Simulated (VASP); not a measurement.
VS:

```xyz
4
Lattice="3.3400 0.0000 0.0000 -1.6700 2.8925 0.0000 0.0000 0.0000 5.7850" Properties=species:S:1:pos:R:3 pbc="T T T"
V     0.0000    0.0000    0.0000
V     0.0000    0.0000    2.8925
S     0.0000    1.9283    1.4463
S     1.6700    0.9642    4.3388
```

Base run:

| Property | Result |
| --- | --- |
| Program | VASP 6.6.1 |
| Functional | PBE |
| Potentials or basis | VASP PAW PBE potentials, release 64 (V_sv, S) |
| Cutoff | 520 eV |
| k mesh | 7 × 7 × 4 |
| Occupations | fermi-dirac, width 0.03 eV |
| Spin | collinear spin, typed start |
| Starting moments | [2.0, 2.0, 0.0, 0.0] μB |

Its results: band gap on the k mesh none (metal or under the smearing width); pressure -3.6 GPa; net moment 0.35 μB per cell; site moments V +0.16; S -0.01 μB.

Question: The run is repeated on the same cell with these changes: moments at the start from [2.0, 2.0, 0.0, 0.0] to [2.0, -2.0, 0.0, 0.0]. What comes out?

Answer: Band gap on the k mesh none (metal or under the smearing width); pressure -3.4 GPa; net moment 0.00 μB per cell; site moments V +0.26, -0.26; S +0.00 μB.

Of two timed runs behind this (PBE single point; inputs of 4 atoms), the shorter needed 43 s of wall time and the longer 53 s, on one MPI rank of Intel Xeon 6975P-C (Granite Rapids). Launch command: `mpirun -np 1 vasp_std > vasp.out`. The hosts were shared with other jobs, which can slow a run.
